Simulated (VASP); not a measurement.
# AlP: MP2 pressure from two volumes

AlP, F-43m (no. 216), 2 atoms in the cell. HF, MP2 total energies; PAW potentials P_GW, Al_GW (PBE set).

k mesh of the Hartree-Fock energy: 6 × 6 × 6; Volumes (share of the given one): 0.97, 1.03; Algorithm: Laplace-transformed MP2.

## Input

INCAR.step1:
```
SYSTEM = AlP
ISMEAR   = 0              ! smearing method
SIGMA    = 0.01           ! smearing width, eV
EDIFF    = 1E-7           ! SCF threshold, eV
PREC     = Accurate       ! precision mode
LASPH    = .TRUE.         ! aspherical terms in the spheres
LREAL    = .FALSE.        ! projectors in reciprocal space
LCHARG   = .FALSE.        ! write CHGCAR
ENCUT    = 300            ! plane-wave cutoff, eV
GGA      = PE             ! functional
LWAVE    = .TRUE.         ! write WAVECAR
ALGO     = Normal         ! electronic algorithm
```

INCAR.step2, as INCAR.step1 but for:
```
- EDIFF = 1E-7
- LWAVE = .TRUE.
- ALGO = Normal
+ EDIFF = 1E-6
+ LHFCALC = .TRUE.
+ AEXX = 1.0
+ ALDAC = 0.0
+ AGGAC = 0.0
+ HFRCUT = -1
+ PRECFOCK = Fast
+ ALGO = All
+ LWAVE = .FALSE.
+ KPAR = 4
```

INCAR.step3:
```
SYSTEM = AlP
ISMEAR   = 0              ! smearing method
SIGMA    = 0.01           ! smearing width, eV
EDIFF    = 1E-6           ! SCF threshold, eV
PREC     = Accurate       ! precision mode
LASPH    = .TRUE.         ! aspherical terms in the spheres
LREAL    = .FALSE.        ! projectors in reciprocal space
LCHARG   = .FALSE.        ! write CHGCAR
ENCUT    = 300            ! plane-wave cutoff, eV
GGA      = PE             ! functional
LWAVE    = .TRUE.         ! write WAVECAR
ALGO     = Normal         ! electronic algorithm
```

INCAR.step4, as INCAR.step3 but for:
```
- EDIFF = 1E-6
- ALGO = Normal
+ EDIFF = 1E-7
+ LHFCALC = .TRUE.
+ AEXX = 1.0
+ ALDAC = 0.0
+ AGGAC = 0.0
+ HFRCUT = -1
+ PRECFOCK = Fast
+ LORBITALREAL = .TRUE.
+ ALGO = All
```

INCAR.step5, as INCAR.step4 but for:
```
- EDIFF = 1E-7
- ALGO = All
+ EDIFF = 1E-8
+ ALGO = Exact
+ NELM = 1
+ NBANDS = 468
```

INCAR.step6, as INCAR.step5 but for:
```
- HFRCUT = -1
- ALGO = Exact
- NELM = 1
- LWAVE = .TRUE.
+ ALGO = ACFDTRK
+ NOMEGA = 8
+ LMP2LT = .TRUE.
+ KPAR = 2
+ LWAVE = .FALSE.
```

INCAR.step11, as INCAR.step6 but for:
```
- ALGO = ACFDTRK
- NOMEGA = 8
- LMP2LT = .TRUE.
- KPAR = 2
- NBANDS = 468
- LWAVE = .FALSE.
+ HFRCUT = -1
+ ALGO = Exact
+ NELM = 1
+ NBANDS = 531
+ LWAVE = .TRUE.
```

INCAR.step12, as INCAR.step11 but for:
```
- HFRCUT = -1
- ALGO = Exact
- NELM = 1
- NBANDS = 531
- LWAVE = .TRUE.
+ ALGO = ACFDTRK
+ NOMEGA = 8
+ LMP2LT = .TRUE.
+ KPAR = 2
+ NBANDS = 532
+ LWAVE = .FALSE.
```

KPOINTS.step1:
```
Automatic mesh
0
Gamma
  6 6 6
  0 0 0
```

KPOINTS.step3:
```
Automatic mesh
0
Gamma
  2 2 2
  0 0 0
```

POSCAR.step1:
```
AlP
1.0
    0.0000000000      2.6979678146      2.6979678146
    2.6979678146      0.0000000000      2.6979678146
    2.6979678146      2.6979678146      0.0000000000
P Al
1 1
Direct
    0.7500000000      0.7500000000      0.7500000000
    0.0000000000      0.0000000000      0.0000000000
```

POSCAR.step7:
```
AlP
1.0
    0.0000000000      2.7524869036      2.7524869036
    2.7524869036      0.0000000000      2.7524869036
    2.7524869036      2.7524869036      0.0000000000
P Al
1 1
Direct
    0.7500000000      0.7500000000      0.7500000000
    0.0000000000      0.0000000000      0.0000000000
```

Commands (each step's output is kept before the next begins):
```
cat potpaw_PBE.64/P_GW/POTCAR potpaw_PBE.64/Al_GW/POTCAR > POTCAR
cp INCAR.step1 INCAR
cp KPOINTS.step1 KPOINTS
cp POSCAR.step1 POSCAR
mpirun -np 4 vasp_std > vasp.out
cp INCAR.step2 INCAR
mpirun -np 4 vasp_std > vasp.out
rm WAVECAR CHG
cp INCAR.step3 INCAR
cp KPOINTS.step3 KPOINTS
mpirun -np 4 vasp_std > vasp.out
cp INCAR.step4 INCAR
mpirun -np 4 vasp_std > vasp.out
cp INCAR.step5 INCAR
mpirun -np 4 vasp_std > vasp.out
cp INCAR.step6 INCAR
mpirun -np 4 vasp_std > vasp.out
rm WAVECAR CHG
cp INCAR.step1 INCAR
cp KPOINTS.step1 KPOINTS
cp POSCAR.step7 POSCAR
mpirun -np 4 vasp_std > vasp.out
cp INCAR.step2 INCAR
mpirun -np 4 vasp_std > vasp.out
rm WAVECAR CHG
cp INCAR.step3 INCAR
cp KPOINTS.step3 KPOINTS
mpirun -np 4 vasp_std > vasp.out
cp INCAR.step4 INCAR
mpirun -np 4 vasp_std > vasp.out
cp INCAR.step11 INCAR
mpirun -np 4 vasp_std > vasp.out
cp INCAR.step12 INCAR
mpirun -np 4 vasp_std > vasp.out
```

## Result

- MP2 pressure (GPa): 0.9
- Pressure in Hartree-Fock (GPa): 4.6
- Volumes (Å³/atom): 19.639, 20.853
- Energy, smaller less larger volume (meV/atom): 6.6
- Pressure from correlation alone (GPa): -3.7

The pressure is the energy difference between the two volumes (0.97 and 1.03 of the given one) over their difference.

VASP 6.6.1 took 268 s on 4 cores (Intel Xeon 6975P-C (Granite Rapids)), a shared host.
